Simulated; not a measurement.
Wanted: the native input for a run.

```yaml
Task: band structure
Functional: PBEsol
Potentials_or_basis: all-electron LAPW, scalar-relativistic
Cutoff: 288 eV (chosen from the basis error)
Basis_error_allowed: 0.001 eV/atom
k_mesh: 10 × 10 × 10
Occupations: fermi-dirac, width 0.05 eV
Spin: no spin polarisation
```

The system is NbC (Niobocarbide).

```
Nb C
1.0
     0.00000    2.23455    2.23455
     2.23455    0.00000    2.23455
     2.23455    2.23455    0.00000
Nb C
1 1
Direct
  0.00000 0.00000 0.00000
  0.50000 0.50000 0.50000
```

The input as run:

input.yaml

```yaml
crystal:
  lattice:
    - [0.0, 2.23455, 2.23455]
    - [2.23455, 0.0, 2.23455]
    - [2.23455, 2.23455, 0.0]
  atoms:
    - { symbol: Nb, position: [0.0, 0.0, 0.0] }
    - { symbol: C, position: [0.5, 0.5, 0.5] }
kpoints:
  mp_grid: { grid: [10, 10, 10] }
  band_path:
    path:
      - [0.0, 0.0, 0.0]
      - [0.5, 0.0, 0.5]
      - [0.5, 0.25, 0.75]
      - [0.375, 0.375, 0.75]
      - [0.0, 0.0, 0.0]
      - [0.5, 0.5, 0.5]
      - [0.625, 0.25, 0.625]
      - [0.5, 0.25, 0.75]
    npoints: 10
scf:
  occupations: { method: fermi_dirac, width: 0.05 }
hamiltonian:
  xc: pbesol
  pseudopotentials: { kind: all_electron, lapw: { basis_error: 0.001 } }
output:
  forces: true
  stress: true
  eigenvalues: true
```

Potentials or basis: all-electron LAPW, scalar-relativistic.

Command:

```sh
$ dft run input.yaml --threads 1 --pin off --max-ram 3072MiB --backend cpu --events-out ev --progress --plain --runs-dir out
```

Results of the run:

```
Pressure                : -4.2 GPa
Band gap along the path : none (metal or under the smearing width)
```

Wall time 12 s on 1 thread of Arm Neoverse V2 (shared host), peak memory 0.29 GiB.
